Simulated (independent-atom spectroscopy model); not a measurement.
Calculated thin-foil intensities (RBEB ionisation, xraylib yields and rates) for an ideal detector. Only a fixed set of main lines is modelled (Kα, Kβ; from Sc Lℓ, Lη, Lα, Lβ1-4,6,15, Lγ1-3; from Gd Mα and Mβ, which are rough), and Siegbahn partners within 80 eV are merged at their weighted mean. Lines under 0.5 % are left out. Conditions: 120 keV beam, spectrum up to 10 keV.

Q: Which composition gives this spectrum?

```
energy (keV)  relative intensity
       0.615                 2.8
       0.628                0.74
       0.705                26.1
       0.718                 7.5
       0.792                 1.5
       0.957                 5.2
       0.984                 2.2
       1.098               100.0
       1.125                45.5
       1.193                 5.6
       6.400                32.8
       7.058                 4.4
       9.243                82.8
```

In this model the signal per atom, relative to the largest, is 0.983 for the peak at 6.400, 1.00 for the peak at 1.098.

A. Ga₄Fe₃
B. Ga₃Fe
C. GaFe₃
D. Ga₅Fe₆

A: B. Assignments: 0.615 Fe Lℓ, 0.628 Fe Lη, 0.705 Fe Lα1,2, 0.718 Fe Lβ1, 0.792 Fe Lβ3,4, 0.957 Ga Lℓ, 0.984 Ga Lη, 1.098 Ga Lα1,2, 1.125 Ga Lβ1, 1.193 Ga Lβ3,4, 6.400 Fe Kα1,2, 7.058 Fe Kβ1,3, 9.243 Ga Kα1,2. Intensity over signal per atom gives Fe 32.8/0.983 ≈ 33, Ga 100.0/1.00 ≈ 100, in the ratio 1 : 3.
